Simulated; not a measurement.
Theory: DFT PBE+D3(BJ), scalar-relativistic, plane waves, PAW.

Structure of AlCl$_{3}$:

```
CELL_PARAMETERS angstrom
2.97067 -5.14243 0.00049
2.97067 5.14243 0.00049
-1.93327 0.00000 5.88348
ATOMIC_POSITIONS crystal
Al 0.83343 0.16657 0.00000
Al 0.16657 0.83343 0.00000
Cl 0.06991 0.42661 0.77422
Cl 0.57339 0.93009 0.22578
Cl 0.93009 0.57339 0.22578
Cl 0.42661 0.06991 0.77422
Cl 0.21588 0.21588 0.22760
Cl 0.78412 0.78412 0.77240
```

Cutoff 420 eV; k points 6×6×4 on the computed 8-atom cell (Γ-centred); Gaussian smearing, width 0.02 eV; no spin polarisation.

Levels along Γ–Y–M–A–Γ | L2–Γ–V2, in eV from a zero inside the gap, sorted by energy at each point. Points in fractions of the primitive reciprocal vectors: Γ (0.000 0.000 0.000), Y (-0.500 0.500 0.000), M (-0.500 0.500 0.500), A (0.000 0.000 0.500), L2 (-0.500 0.000 0.500), V2 (-0.500 0.000 0.000).
```csv
point,"k (1/Å, with 2π)",band 21,band 22,band 23,band 24,band 25,band 26,band 27
Γ,0.000,-2.88,-2.77,-2.77,-2.75,2.75,2.88,4.54
-,0.305,-3.09,-2.94,-2.83,-2.69,2.85,3.23,5.11
Y,0.611,-3.23,-3.03,-2.92,-2.56,2.64,3.46,4.83
-,0.878,-3.24,-3.18,-2.97,-2.71,2.80,3.42,5.18
M,1.145,-3.21,-3.15,-3.01,-2.85,2.93,3.38,5.18
-,1.450,-3.33,-3.05,-2.89,-2.85,3.00,3.51,5.06
A,1.756,-2.89,-2.84,-2.82,-2.82,2.90,3.52,4.60
-,2.023,-2.90,-2.89,-2.79,-2.78,2.87,3.15,4.56
Γ,2.290,-2.88,-2.77,-2.77,-2.75,2.75,2.88,4.54
L2,2.290,-3.25,-2.97,-2.91,-2.74,2.56,3.40,4.80
-,2.644,-3.31,-2.90,-2.85,-2.76,2.79,3.26,5.03
Γ,2.999,-2.88,-2.77,-2.77,-2.75,2.75,2.88,4.54
-,3.316,-3.19,-2.97,-2.86,-2.73,3.06,3.23,5.10
V2,3.634,-3.27,-3.26,-2.93,-2.70,3.00,3.45,5.38
```

Cost: 1 run of about 3.4 core-minutes, on Intel Xeon Processor @ 2.70GHz (shared hosts).